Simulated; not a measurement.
The calculation used DFT PBE, scalar-relativistic, plane waves, PAW. All cells share a 420 eV cutoff and Γ-centred k meshes spaced at most about 0.3 Å⁻¹ (about 0.25 or finer for metals, 2π included). No spin polarisation.

Temperature and zero-point effects are left out.

Question: Which of these relaxed structures of Bi₂Se₃ is the lowest in energy?
A.

```
CELL_PARAMETERS angstrom
4.11144 0.00000 0.00000
0.00000 4.11144 0.00000
0.00000 0.00000 8.40252
ATOMIC_POSITIONS crystal
Bi 0.50000 0.00000 0.25936
Bi 0.00000 0.50000 0.74064
Se 0.00000 0.00000 0.00000
Se 0.50000 0.00000 0.63467
Se 0.00000 0.50000 0.36533
```

B.

```
CELL_PARAMETERS angstrom
10.59486 0.00000 0.00000
-5.29743 9.17542 0.00000
0.00000 0.00000 3.12785
ATOMIC_POSITIONS crystal
Bi 0.50000 0.00000 0.00000
Bi 0.00000 0.50000 0.00000
Bi 0.50000 0.50000 0.00000
Bi 0.00000 0.00000 0.00000
Se 0.36079 0.18039 0.00000
Se 0.81961 0.18039 0.00000
Se 0.81961 0.63921 0.00000
Se 0.18039 0.36079 0.00000
Se 0.18039 0.81961 0.00000
Se 0.63921 0.81961 0.00000
```

C.

```
CELL_PARAMETERS angstrom
4.13352 0.00000 0.00000
-2.06676 3.57973 0.00000
0.00000 0.00000 10.80661
ATOMIC_POSITIONS crystal
Bi 0.00000 0.00000 0.66508
Bi 0.00000 0.00000 0.28553
Se 0.66667 0.33333 0.13809
Se 0.33333 0.66667 0.81591
Se 0.33333 0.66667 0.47038
```

Answer: C. The next of these, A, lies 50 meV/atom higher. Forms: C P3m1; A P-4m2; B P6/mmm. Counting Se atoms around Bi (those within 1.25 times the shortest such distance or 1.15 times the sum of covalent radii; a plus sign parts nearer from farther groups; the shortest distance is added where it is long for a bond; a slash parts the counts of unlike sites): C has Bi 3+3/6; A has Bi 7; B has Bi 4/6 from 3.3 Å. All come from invented guesses. The lowest form computed isn't among them: it has the tetradymite type, space group R-3m (No. 166), 31.8 Å³/atom, is reached from a cell as deposited in COD and lies 71 meV/atom below the best shown.

No dispersion correction is applied, so the spacing and binding between layers, chains or molecules are poorly described (P3m1), and this can change margins and order among such cells. These runs have no spin–orbit coupling, which can matter for Bi. Cells relaxed within their symmetry can be saddle points. Some candidate types were left out of the draw beforehand, so a known form may be missing.
